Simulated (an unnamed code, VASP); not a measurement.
# One calculation of HCl, two programs

```
CELL_PARAMETERS angstrom
-1.59350 1.59350 2.25066
1.59350 -1.59350 2.25066
1.59350 1.59350 -2.25066
ATOMIC_POSITIONS crystal
H 0.68884 0.68884 0.00000
Cl 0.97916 0.97916 0.00000
```

Alike in both runs: functional PBEsol; k mesh 8 × 8 × 8; no spin polarisation.

The unnamed code relaxed the structure, and its values are those at the end. VASP's run is a single point on that final structure, the one shown.

```csv
,VASP,unnamed code
version,VASP 6.6.1,unnamed code
potentials or method,"VASP PAW PBE potentials, release 64 (H, Cl)","scalar-relativistic, plane waves, PAW"
plane-wave cutoff (eV),520,420
occupations,"gaussian, width 0.01 eV",fixed
valence electrons in the cell,8,8
```

|  | VASP | unnamed code | unnamed code less VASP |
| --- | --- | --- | --- |
| gap on the k mesh at the Fermi level (eV) | 2.76 | 2.72 | -0.039 |
| least direct gap on the mesh (eV) | 4.67 | 4.63 | -0.040 |
| pressure (GPa) | 13.6 | 14.0 | +0.39 |
| rms of the force components (eV/Å) | 0.056 | 0.000 | -0.0563 |

The unnamed code warned: «near_symmetry_operations_not_taken».

Caveats: the PAW data sets were made with another functional, which shifts forces and pressure a little (VASP). PBEsol gaps usually lie below the measured ones, often by a third to a half. A k mesh can miss the band edges.
